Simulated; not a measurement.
# CsH: frozen-core PAW against all-electron methods

```
Cs H
1.0
     0.00000    3.18800    3.21988
     3.18800    0.00000    3.21988
     3.18800    3.18800    0.00000
Cs H
1 1
Direct
  0.00000 0.00000 0.00000
  0.50000 0.50000 0.50000
```

Atom numbers follow the list: Cs1, H2.

The cell is COD entry 9008622, as deposited and not checked against the literature; nothing was relaxed. The listed cell was then made from it by scaling, straining or moving an atom.

No spin–orbit coupling, which matters for the heavy atoms here.

All numbers are computed: DFT, PBEsol, PAW with the program's default frozen-core files, scalar-relativistic; DFT, PBEsol, all-electron PAW with datasets made for the crystal, scalar-relativistic; DFT, PBEsol, all-electron LAPW, scalar-relativistic.

For PAW: a Γ-centred 8×8×8 k mesh, Fermi–Dirac smearing of 0.03 eV, cutoff 420 eV, no spin polarisation; the PAW files were made with PBE, and the program remakes their frozen cores for this functional. The crystal-made all-electron datasets (AE datasets) take a cutoff of 180 eV at this cell. LAPW targets a basis error of 0.5 meV/atom. The runs share mesh, smearing and spin set-up. Plane-wave (PAW) pressures include the program's estimate of the Pulay term.

Stress and pressure are positive in compression.

Spin–orbit coupling is left out, which moves gradients at and beside heavy atoms by some per cent and at worst by a factor of two.

```csv
quantity,PAW,AE datasets,LAPW
pressure (GPa),-0.60,-0.60,-0.60
stress xx (GPa),-0.54,-0.54,-0.54
stress zz (GPa),-0.71,-0.71,-0.71
band gap (eV),2.158,2.158,2.158
field gradient Vzz at Cs1 (10²¹ V/m²),0.67,0.67,–
```

PAW's pressure differs from the LAPW value by about 0.01 GPa or less. Datasets made for the crystal and LAPW share parts of one code, so their agreement isn't an independent check.

Cost: 3 timed runs behind this (inputs of 2 atoms) needed 2.1 to 3.8 s of wall time each, on one thread of Intel Xeon 6975P-C (Granite Rapids). Launch command: `dft run input.yaml --threads 1 --pin off --max-ram 3072MiB --backend cpu --events-out ev --progress --plain --runs-dir out`. The hosts were shared, and the program was a development build.
